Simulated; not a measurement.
**LiPb: what relativity and spin–orbit coupling change**

```yaml
crystal:
  lattice:
    - [3.52200, 0.00000, 0.00000]
    - [0.00000, 3.52200, 0.00000]
    - [0.00000, 0.00000, 3.52200]
  atoms:
    - { symbol: Li, position: [0.50000, 0.50000, 0.50000] }
    - { symbol: Pb, position: [0.00000, 0.00000, 0.00000] }
```

Atom numbers follow the list: Li1, Pb2.

Conventional cell: a = 3.522 Å, b = 3.522 Å, c = 3.522 Å, α = 90.00°, β = 90.00°, γ = 90.00°. Li (atom 1) is surrounded by 8 Pb at 3.05 Å. Around Pb (atom 2) lie 8 Li at 3.05 Å.

The cell is COD entry 1522614, as deposited and not checked against the literature; nothing was relaxed. It is an old determination, and later ones may differ.

One fixed cell is solved with PBE by all-electron LAPW under different relativistic treatments. Pressure is positive in compression.

Sampling and basis: a Γ-centred 10×10×10 k mesh, Fermi–Dirac smearing of 0.03 eV, basis error target 0.5 meV/atom, no spin polarisation.

```tsv
setting	P (GPa)	lowest level at Γ above −25 eV, from the valence-band top or, without a gap, the Fermi level (eV)
scalar-relativistic	1.36	-16.87
non-relativistic	?	-20.36
with spin–orbit coupling	1.32	?
```

Question: What belongs in the row "non-relativistic", column "P (GPa)"?

Answer: 2.54.

Question: Fill in "lowest level at Γ above −25 eV, from the valence-band top or, without a gap, the Fermi level (eV)" for the row "with spin–orbit coupling".

Answer: -18.19.

Cost: 3 timed runs behind this (inputs of 2 atoms) took 10 to 94 s of wall time each, on one thread (processor not recorded). The program was a development build.
